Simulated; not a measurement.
The system is EuZn2As2.

```
Eu As Zn
1.0
     4.20701    0.00000    0.00000
    -2.10350    3.64337    0.00000
     0.00000    0.00000    7.08760
Eu As Zn
1 2 2
Direct
  0.00000 0.00000 0.00000
  0.33333 0.66667 0.26695
  0.66667 0.33333 0.73305
  0.33333 0.66667 0.63249
  0.66667 0.33333 0.36751
```

The cell is a database's computed one.

| Item | Value |
| --- | --- |
| Program | unnamed code |
| Task | relaxation of cell and atoms |
| Functional | PBE |
| Potentials or basis | built-in PAW |
| Cutoff | 420 eV (not typed: the program's choice for these potentials) |
| k mesh | 7 × 7 × 4 |
| Occupations | fermi-dirac, width 0.05 eV |
| Spin | collinear spin, ferromagnetic start |
| Starting moments | [7.0, 0.0, 0.0, 0.0, 0.0] μB |

At the start: volume 21.73 Å³/atom.

Question: How do energy, volume and symmetry change on relaxing?

Answer: It ends after 5 steps and the volume is 22.06 Å³/atom (+1.5 %); space group P-3m1 (No. 164, to 0.05 Å); moment 6.96 μB per cell.

Step by step:
| step | energy change (eV) | largest force (eV/Å) | volume (Å³) |
| --- | --- | --- | --- |
| 1 | 0.0000 | 0.1802 | 108.64 |
| 2 | -0.0140 | 0.0209 | 109.96 |
| 3 | -0.0141 | 0.0128 | 110.34 |
| 4 | -0.0142 | 0.0019 | 110.31 |
| 5 | -0.0150 | 0.0020 | 110.31 |

Final structure:
```
Eu As Zn
1.0
     4.25497    0.00000    0.00000
    -2.12748    3.68491    0.00000
     0.00000    0.00000    7.03562
Eu As Zn
1 2 2
Cartesian
  0.0000 0.0000 0.0000
  0.0000 2.4566 1.8566
  2.1275 1.2283 5.1790
  0.0000 2.4566 4.4681
  2.1275 1.2283 2.5675
```

Caveat: the plane-wave basis is chosen anew once the cell has moved, so the energies of steps on either side of that aren't comparable; a cell with one magnetic atom can't hold antiferromagnetic order, which such compounds often take; without U or exact exchange the f levels are misplaced, which can shift volumes.

The PBE cell relaxation behind this (5 atoms in its input) needed 25 s of wall time on 2 threads of Intel Xeon 6975P-C (Granite Rapids), with a peak memory of 0.64 GiB. Launch command: `dft run input.yaml --threads 2 --pin off --max-ram 5632MiB --backend cpu --events-out ev --progress --plain --runs-dir out`. The host was shared, and the program was a development build.
